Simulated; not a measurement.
Here is a calculation.

input.yaml

```yaml
crystal:
  lattice:
    - [2.7258966415, 0.0, 0.0]
    - [0.0, 2.7258966415, 0.0]
    - [0.0, 0.0, 3.643]
  atoms:
    - { symbol: Ir, position: [0.0, 0.0, 0.0], spin: 0.1434782609 }
    - { symbol: Mn, position: [0.5, 0.5, 0.5], spin: 0.9565217391 }
hamiltonian:
  xc: pbesol
  pseudopotentials: { kind: paw }
magnetization:
  spin_polarized: true
  initial_magnetization: 1.1
  spin_locking: { lock_magnetization: hard }
kpoints:
  mp_grid: { grid: [8, 8, 6] }
scf:
  occupations: { method: fermi_dirac, width: 0.05 }
  lower_state_search: "off"
output:
  forces: true
  stress: true
  eigenvalues: true
```

Potentials or basis: built-in PAW.

Run with:

```console
$ dft run input.yaml --threads 2 --pin off --max-ram 5632MiB --backend cpu --events-out ev --progress --plain --runs-dir out
```

Problem. Predict the pressure.

Solution. -22.7 GPa.

Stress tensor (GPa, compression positive):
```
-25.80   0.00   0.00
  0.00 -25.80   0.00
  0.00   0.00 -16.43
```

Caveat: the total moment is fixed, so each spin has its own Fermi level; the PAW data sets come from PBE, with cores solved anew for the run's functional, which leaves a small shift of forces and pressure; the starting moments weren't kept; the thresholds are loose for stress. The run has no spin-orbit coupling, so splittings on Ir are missing.

Time and hardware: the PBEsol single point behind this (2 atoms in its input) needed 2.5 s (wall time) on 2 threads of Arm Neoverse V2, with a peak memory of 0.32 GiB. The host was shared, and the program was a development build.
